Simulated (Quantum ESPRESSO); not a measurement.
MoSe2:

```
Mo Se
1.0
     3.28800    0.00000    0.00000
    -1.64400    2.84749    0.00000
     0.00000    0.00000   12.90000
Mo Se
2 4
Direct
  0.66667 0.33333 0.75000
  0.33333 0.66667 0.25000
  0.66667 0.33333 0.37500
  0.33333 0.66667 0.87500
  0.66667 0.33333 0.12500
  0.33333 0.66667 0.62500
```

* Program: Quantum ESPRESSO 7.5
* Task: single point
* Functional: PBE
* Potentials or basis: SSSP 1.3 efficiency PBE
* Cutoff: 816 eV
* Density cutoff: 5987 eV
* k mesh: 9 × 9 × 2
* Occupations: fermi-dirac, width 0.05 eV
* Spin: no spin polarisation

On this cell: pressure 7.9 GPa; largest force 1.104 eV/Å; band gap on the k mesh 0.89 eV, indirect (least direct gap 1.38 eV).

The same run follows on a disturbed copy (atoms moved at random, drawn with an rms of 0.05 Å):

```
CELL_PARAMETERS angstrom
3.28800 0.00000 0.00000
-1.64400 2.84749 0.00000
0.00000 0.00000 12.90000
ATOMIC_POSITIONS crystal
Mo 0.66369 0.32846 0.75144
Mo 0.34347 0.67658 0.25312
Se 0.65702 0.33153 0.37508
Se 0.34032 0.66087 0.87526
Se 0.65581 0.32242 0.12628
Se 0.34258 0.66218 0.62474
```

**Question.** What changes?

**Answer.** The energy moves by +14.1 meV/atom; pressure 8.3 GPa; largest force 1.891 eV/Å; band gap on the k mesh 0.85 eV, indirect (least direct gap 1.35 eV).

Forces in eV/Å, atoms in the order of the input:
```
Mo   0.726 -0.023 -0.547
Mo  -0.800 -0.927 -0.960
Se   0.485  0.359  1.792
Se  -0.357  0.030  1.340
Se   0.321  0.564 -0.842
Se  -0.375 -0.002 -0.783
```

Stress tensor (GPa, compression positive):
```
 5.86 -0.98  0.35
-0.98  6.96 -0.39
 0.35 -0.39 12.22
```

Caveats: an odd mesh through Γ misses points on the zone boundary, where band edges often lie; the cell's inner coordinates are idealised or old, which leaves forces on the atoms; this functional lacks dispersion, which binds the layers, so the pressure and a relaxed spacing across them are unreliable (some runs).

Timing: of two timed runs behind this (PBE single point; inputs of 6 atoms), the shorter needed 2 min of wall time and the longer 8.8 min, on one thread of Arm Neoverse V1. Launch command: `OMP_NUM_THREADS=1 pw.x -in pw.in > pw.out`. The hosts were shared with other jobs.
